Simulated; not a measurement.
**GaSb (F-43m), a vibration from a frozen displacement**

Theory: DFT PBEsol, scalar-relativistic, plane waves, PAW. The runs took a 420 eV cutoff, a Γ-centred 14×14×14 mesh and Gaussian smearing (0.15 eV). Spin–orbit coupling is left out, which matters for the heavy elements here. No spin polarisation. Energies are free energies at this smearing, counted from the undisturbed cell; pressure is positive in compression.

The undisturbed cell (as given, not relaxed at this level; it stands at -0.2 GPa):

```xyz
2
Lattice="0.0000 3.0590 3.0590 3.0590 0.0000 3.0590 3.0590 3.0590 0.0000" Properties=species:S:1:pos:R:3 pbc="T T T"
Ga    0.0000    0.0000    0.0000
Sb    4.5885    4.5885    4.5885
```

Every Ga atom is moved by x along the Cartesian unit vector (0.707, 0.707, 0.000); the cell and all other atoms stay fixed. The cell's volume is 57.25 Å³; the moved atoms weigh 69.723 u together and the others 121.760 u. Some rows repeat others by symmetry and weren't run.

| x (Å) | ΔE (meV/cell) | total force on the moved atoms along the move (eV/Å) | pressure (GPa) |
| --- | --- | --- | --- |
| -0.1000 | 39.07 | 0.7814 | 0.0437 |
| -0.0875 | 29.92 | 0.6838 | -0.0063 |
| -0.0750 | 21.98 | 0.5862 | -0.0497 |
| -0.0625 | 15.26 | 0.4885 | -0.0863 |
| -0.0500 | 9.77 | 0.3909 | -0.1161 |
| -0.0250 | 2.44 | 0.1953 | -0.1557 |
| 0.0000 | 0.00 | 0.0000 | -0.1691 |
| 0.0250 | 2.44 | -0.1953 | -0.1557 |
| 0.0500 | 9.77 | -0.3909 | -0.1161 |
| 0.0625 | 15.26 | -0.4885 | -0.0863 |
| 0.0750 | 21.98 | -0.5862 | -0.0497 |
| 0.0875 | 29.92 | -0.6838 | -0.0063 |
| 0.1000 | 39.07 | -0.7814 | 0.0437 |

Q: What frequency belongs to this motion?

A: The force constant is k = −dF/dx = 7.812 eV/Å², from the parabola through x = -0.0250, 0 and 0.0250. In every cell the moved atoms swing against the rest, so the mass is μ = m₁m₂/(m₁ + m₂) = 44.335 u, and ν̃ = 521.5 cm⁻¹ × √(|k|/μ) = 219 cm⁻¹. To first order in x, and within 1 %, the force on every atom lies along the move and, within each of the two groups, in proportion to the atom's mass, so this is itself a mode at the zone centre of this cell, taken without macroscopic field (the transverse frequency in a polar insulator).

Q: How far does the harmonic law reach?

A: At x = -0.100 Å, kx²/2 = 39.06 meV against the computed 39.07 meV (+0.0 %): the well is still close to harmonic there.

Q: The pressure changes with x². What does that say about the frequency under compression?

A: With E = k(V)x²/2, k ∝ V^(−2γ) and x scaling with the cell as V^(1/3), P − P0 = −∂E/∂V = (2γ − 2/3) ΔE/V. At x = 0.0500 Å, V(P − P0) = 57.25 × 0.05300 / 160.2 eV = 18.94 meV and ΔE = 9.77 meV, so γ = 1/3 + V(P − P0)/(2ΔE) = 1.30. This is the Grüneisen parameter of the motion under uniform scaling of the cell: shrinking the cell evenly by 1 % in volume raises the frequency by about 1.30 %.

The gap closes along the scan, which can put kinks into the curve.

Run times: 7 of the runs behind this (PBEsol single point; inputs of 2 atoms) took 5.6 to 92 s of wall time each (median 68 s), on one thread of Arm Neoverse V1 or Intel Xeon 6975P-C (Granite Rapids). Launch command: `dft run input.yaml --threads 1 --pin off --max-ram 2560MiB --backend cpu --events-out ev --progress --plain --runs-dir out`. The hosts were shared with other jobs. The program was a development build.
